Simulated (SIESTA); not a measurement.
Runs of SIESTA 5.4.2 on YN. It takes space group Fm-3m (No. 225, cubic). Conventional cell: a = 4.877 Å, b = 4.877 Å, c = 4.877 Å, α = 90.00°, β = 90.00°, γ = 90.00°. Y (site symmetry m-3m) has 6 N at 2.44 Å as nearest neighbours. N (site symmetry m-3m) has 6 Y at 2.44 Å as nearest neighbours. 

```tsv
task	level	potentials or basis	cell	k mesh	broadening (eV)	window from (eV)	window to (eV)	energy points	k mesh for the DOS	grid cutoff	energy shift	gap on the mesh (eV)	pressure (GPa)	V0 of scaled cells (Å³/atom)	B0 (GPa)
density of states	vdW-DF-cx	PseudoDojo 0.5 standard (PBE files), TZP (energy shift 0.002 Ry; radii capped at 9.5 bohr)	as given	9 × 9 × 9	0.05 eV	-10 eV	15 eV	301	14 × 14 × 14	800 Ry	0.002 Ry	0.09	-1.0	-	-
single point	PBE	PseudoDojo 0.4 standard (PBE files), DZP (energy shift 0.002 Ry; radii capped at 9.5 bohr)	as given	9 × 9 × 9	-	-	-	-	-	800 Ry	0.002 Ry	0.11	(a)	-	-
equation of state	PBE	PseudoDojo 0.4 standard (PBE files), DZP (energy shift 0.002 Ry; radii capped at 9.5 bohr)	as given	9 × 9 × 9	-	-	-	-	-	800 Ry	0.002 Ry	-	-	14.90	162
relaxation of cell and atoms	vdW-DF	SPMS 1.0 NC or PseudoDojo by element (PBE files), TZ (energy shift 0.002 Ry)	relaxed	7 × 7 × 7	-	-	-	-	-	1200 Ry	0.002 Ry	(b)	0.0	-	-
equation of state	PBEsol	PseudoDojo 0.4 standard (PBEsol files), DZP (energy shift 0.003 Ry; two zetas on semicore shells)	as given	9 × 9 × 9	-	-	-	-	-	800 Ry	0.003 Ry	-	-	14.46	(c)
```

Alike in all rows: no spin polarisation; smearing fermi-dirac 0.05 eV.

Fill in the values left out.

(a) 4.7; (b) 0.39; (c) 168.

Caveats: the basis of atomic orbitals isn't converged, which shifts pressures, moduli and gaps; semicore shells carry a single zeta, which can move pressures by several GPa and volumes by a few percent (some runs); an odd mesh through Γ misses points on the zone boundary, where band edges often lie (some runs); the potentials were made for another functional, which shifts forces and pressure (some runs); the basis has no polarisation orbitals (some runs).

A k mesh can miss the band edges, and the runs leave out spin-orbit coupling on Y.

Not every run made on this cell is shown here.

Cost: 5 timed runs behind this (inputs of 2 atoms) took 81 s to 14 min of wall time each (median 6.4 min), on one thread of various AMD EPYC, Arm Neoverse and Intel Xeon processors. For example: PBE single point, 81 s; vdW-DF cell relaxation, 6.4 min; PBE equation of state, 9.6 min; PBEsol equation of state, 14 min. Each time covers all that its run computed. The hosts were shared with other jobs, which can slow a run.
